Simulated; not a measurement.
# CaB2H8: a single-point run

Aim: the field gradients at the nuclei of CaB2H8, from a sound single-point run.

Method: DFT, PBE, plane-wave PAW, default files, scalar-relativistic.

2 further runs of the same task are left out: 2 set aside as unsound or not needed.

**1. The system as given**

It takes space group C2/c (No. 15, monoclinic). Conventional cell: a = 7.477 Å, b = 8.881 Å, c = 7.754 Å, α = 90.00°, β = 118.58°, γ = 90.00°. Ca (site symmetry 2) is surrounded by 10 H at 2.28 to 2.56 Å. B (site symmetry 1) is surrounded by 4 H at 1.22 to 1.24 Å. H (site symmetry 1) is surrounded by 1 B at 1.22 Å. H (site symmetry 1) is surrounded by 1 B at 1.24 Å. H (site symmetry 1) is surrounded by 1 B at 1.23 Å.

Coordinates:

```
Ca B H
1.0
     3.73867   -4.44063    0.00000
     3.73867    4.44063    0.00000
    -3.70993    0.00000    6.80907
Ca B H
2 4 16
Direct
  0.35816 0.64184 0.25000
  0.64184 0.35816 0.75000
  0.17236 0.44418 0.83103
  0.55582 0.82764 0.66897
  0.82764 0.55582 0.16897
  0.44418 0.17236 0.33103
  0.22482 0.28648 0.71503
  0.71352 0.77518 0.78497
  0.77518 0.71352 0.28497
  0.28648 0.22482 0.21503
  0.08513 0.33399 0.92072
  0.66601 0.91487 0.57928
  0.91487 0.66601 0.07928
  0.33399 0.08513 0.42072
  0.37221 0.64370 0.55670
  0.35630 0.62779 0.94330
  0.62779 0.35630 0.44330
  0.64370 0.37221 0.05670
  0.01959 0.52683 0.73875
  0.47317 0.98041 0.76125
  0.98041 0.47317 0.26125
  0.52683 0.01959 0.23875
```

**2. Running it**

The input, input.yaml:

```yaml
crystal:
  lattice:
    - [3.738668, -4.440631, 0.0]
    - [3.738668, 4.440631, 0.0]
    - [-3.709928, 0.0, 6.809066]
  atoms:
    - { symbol: Ca, position: [0.358159, 0.641841, 0.25] }
    - { symbol: Ca, position: [0.641841, 0.358159, 0.75] }
    - { symbol: B, position: [0.17236, 0.444179, 0.831034] }
    - { symbol: B, position: [0.555821, 0.82764, 0.668966] }
    - { symbol: B, position: [0.82764, 0.555821, 0.168966] }
    - { symbol: B, position: [0.444179, 0.17236, 0.331034] }
    - { symbol: H, position: [0.224816, 0.286476, 0.715029] }
    - { symbol: H, position: [0.713524, 0.775184, 0.784971] }
    - { symbol: H, position: [0.775184, 0.713524, 0.284971] }
    - { symbol: H, position: [0.286476, 0.224816, 0.215029] }
    - { symbol: H, position: [0.085125, 0.333988, 0.920723] }
    - { symbol: H, position: [0.666012, 0.914875, 0.579277] }
    - { symbol: H, position: [0.914875, 0.666012, 0.079277] }
    - { symbol: H, position: [0.333988, 0.085125, 0.420723] }
    - { symbol: H, position: [0.372207, 0.643702, 0.556699] }
    - { symbol: H, position: [0.356298, 0.627793, 0.943301] }
    - { symbol: H, position: [0.627793, 0.356298, 0.443301] }
    - { symbol: H, position: [0.643702, 0.372207, 0.056699] }
    - { symbol: H, position: [0.019593, 0.526832, 0.738746] }
    - { symbol: H, position: [0.473168, 0.980407, 0.761254] }
    - { symbol: H, position: [0.980407, 0.473168, 0.261254] }
    - { symbol: H, position: [0.526832, 0.019593, 0.238746] }
kpoints:
  mp_grid: { grid: [5, 5, 4] }
scf:
  occupations: { method: fermi_dirac, width: 0.02 }
  max_iter: 75
hamiltonian:
  xc: pbe
  pseudopotentials: { kind: paw }
output:
  forces: true
  stress: true
  populations: true
  efg:
    quadrupole_moments_barn: { Ca: -0.0408, B: 0.04059, H: 0.00285783 }
    contact_densities: true
basis:
  ecutwfc: "80 eV"
```

Run with:

```
> dft run input.yaml --threads 1 --pin off --max-ram 2560MiB --backend cpu --events-out ev --progress --plain --runs-dir out
```

Q: Will this input give a usable result? If not, why, and what should change?

The program finished normally, with warnings (cutoff below recommended). Its log warns: «basis.ecutwfc = 80 eV is below the records' recommended 420 eV ...»

Look at the input: basis.ecutwfc is 80 eV. The cutoff lies far under what these potentials need. The potentials' recommended cutoff is 420 eV.

The test: delete basis.ecutwfc (the default then holds).

Cost: of two timed runs behind this (inputs of 22 atoms), the shorter took 3.4 s of wall time and the longer 16 s, on one thread of Intel Xeon Platinum 8488C (Sapphire Rapids). The hosts were shared, so the times are rough. The program was a development build.
